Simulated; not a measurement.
**AlCu: what symmetry allows forces and stress to be**

```
CELL_PARAMETERS angstrom
2.93798 0.00000 0.00000
0.00000 3.20775 0.00000
0.00000 0.00000 2.93798
ATOMIC_POSITIONS crystal
Al 0.00000 0.98999 0.00000
Cu 0.50000 0.51001 0.50000
```

All numbers below come from an electronic-structure code, DFT PBEsol, scalar-relativistic, plane waves, PAW.

Settings: cutoff 420 eV, Γ-centred mesh 12×12×12 on the computed 2-atom cell, Gaussian smearing of 0.10 eV; no spin polarisation.

This distorted cell has space group P4mm, with 8 operations.

Q: Without a calculation: in which directions can each atom feel a force?

A: A force must be left unchanged by every operation that keeps its atom in place, so it lies in the space that those operations leave fixed. Atoms that the group maps onto each other feel forces of one size.
```tsv
atom	site symmetry	operations at the site	equivalent to atom	allowed force (Cartesian)
Al1	4mm	8	1	along (0.00, 1.00, 0.00)
Cu2	4mm	8	2	along (0.00, 1.00, 0.00)
```

That leaves 2 independent force components of 6, tied by 1 condition that the forces sum to zero, so 1 remains. A relaxation in this cell that keeps the symmetry moves the atoms in these directions alone.

Q: And the stress tensor?

A: It must be invariant under the point group, which leaves 2 independent components: yz, xz, xy vanish; xx = zz.

Q: Do the computed values obey this?

A: Yes. Forces (eV/Å):
```
Al1  0.000  0.220  0.000
Cu2  0.000 -0.220  0.000
```

Stress (GPa, compression positive, xx yy zz yz xz xy): -6.99 -7.35 -6.99 0.00 0.00 0.00. The program imposes the same operations on density, forces and stress, so this confirms the analysis and is no independent test of the calculation.

Run time: the PBEsol single point behind this (2 atoms in its input) needed 8.7 s of wall time on one thread (processor not recorded). The program was a development build.
